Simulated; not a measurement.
How much do the gradients of BN with sulfur replacing N depend on the method?

Cell: a supercell of BN (space group P6_3/mmc) built from a structure deposited in the COD, with the ions relaxed around the defect (PBE).

Space group P-6m2 (No. 187); a = 7.4947, c = 6.6357 Å, γ = 120.00°.

```csv
site,Wyckoff,site symmetry,x,y,z
B1,1a,-6m2,0.0000,0.0000,0.0000
B2,6l,m..,0.0000,0.3334,0.0000
B6,1c,-6m2,0.3333,0.6667,0.0000
B8,1e,-6m2,0.6667,0.3333,0.0000
B10,3k,mm2,0.1288,0.8712,0.5000
B12,3k,mm2,0.1116,0.5558,0.5000
B14,3k,mm2,0.4474,0.2237,0.5000
S,1b,-6m2,0.0000,0.0000,0.5000
N20,6m,m..,0.9981,0.3398,0.5000
N24,1d,-6m2,0.3333,0.6667,0.5000
N26,1f,-6m2,0.6667,0.3333,0.5000
N28,3j,mm2,0.1112,0.8888,0.0000
N30,3j,mm2,0.1111,0.5556,0.0000
N32,3j,mm2,0.4444,0.2222,0.0000
```

One atom of each set is listed.

First run. All values are calculated (DFT, PBE, plane waves and PAW, scalar-relativistic, collinear spin, 420 eV cutoff, Γ-centred 3×3×3 k-points, Fermi–Dirac smearing 0.01 eV), not measured. Start moments as typed (μB): 1 on each S, none on the rest.

```csv
site,V_zz (10²¹ V/m²),η,m (μB)
B1,2.73,0.00,0.00
B2,2.74,0.00,0.00
B6,2.67,0.00,0.00
B8,2.81,0.00,0.00
B10,-1.71,0.93,0.02
B12,2.64,0.01,0.01
B14,2.34,0.14,0.02
S,-2.83,0.00,0.00
N20,-1.29,0.73,0.00
N24,-0.89,0.00,0.00
N26,0.46,0.00,-0.01
N28,-0.14,0.07,0.00
N30,-0.13,0.13,0.00
N32,-0.15,0.04,0.00
```

Second run. The same atoms and settings, except that the functional is r2SCAN and the cutoff is 500 eV.

Question: Given the first result, estimate the second.

Answer: 

```tsv
site	V_zz	η	change of V_zz	m (μB)
B1	2.94	0.00	+0.21	0.00
B2	2.91	0.00	+0.17	0.00
B6	2.82	0.00	+0.15	0.01
B8	2.95	0.00	+0.14	0.00
B10	-1.67	0.85	+0.04	0.05
B12	2.79	0.02	+0.15	0.01
B14	2.64	0.11	+0.30	0.01
S	-2.28	0.00	+0.55	0.00
N20	-1.34	0.87	-0.05	-0.01
N24	-1.13	0.00	-0.24	0.01
N26	0.30	0.00	-0.16	-0.01
N28	-0.28	0.02	-0.14	0.00
N30	-0.22	0.07	-0.09	0.00
N32	-0.24	0.03	-0.09	0.00
```

The largest change of V_zz is on S, from -2.83 to -2.28. In per cent, |V_zz| changes by +5 to +13 on B, -20 on S (all sites that start above 2). The absolute magnetisation of the cell goes from 0.7 to 1.2 μB.

The defect repeats with the cell of 36 atoms, so it feels its images: sites between two images don't show the values beside a lone defect, and zeros or small values of η there can come from the images' arrangement. B and N carry a gradient in the pure host already, so the values there aren't the defect's effect alone. The relaxation keeps the site symmetry -6m2 of the start, so the impurity can't leave its site; a distortion that would localise the partly filled state isn't explored. The defect cell has no gap above 0.1 eV on its mesh, so the values can hang on the smearing and the k-mesh. The run lost most of its start moments on S; a state with other moments may lie lower.
For the first run: The cell keeps the host's lattice, where the PBE pressure is 16 GPa.
For the second run: The program didn't check the stability of this electronic state in full, so a lower one may lie near. The cell keeps the host's lattice, where the r2SCAN pressure is 12 GPa.

Run times: of two timed runs behind this (inputs of 36 atoms), the shorter needed 6.4 min of wall time and the longer 9 min, on one thread of Arm Neoverse N1. Launch command: `dft run input.yaml --threads 1 --pin off --max-ram 3072MiB --backend cpu --events-out ev --progress --plain --runs-dir out`. The machines were shared, so the times are rough. The program was a development build.
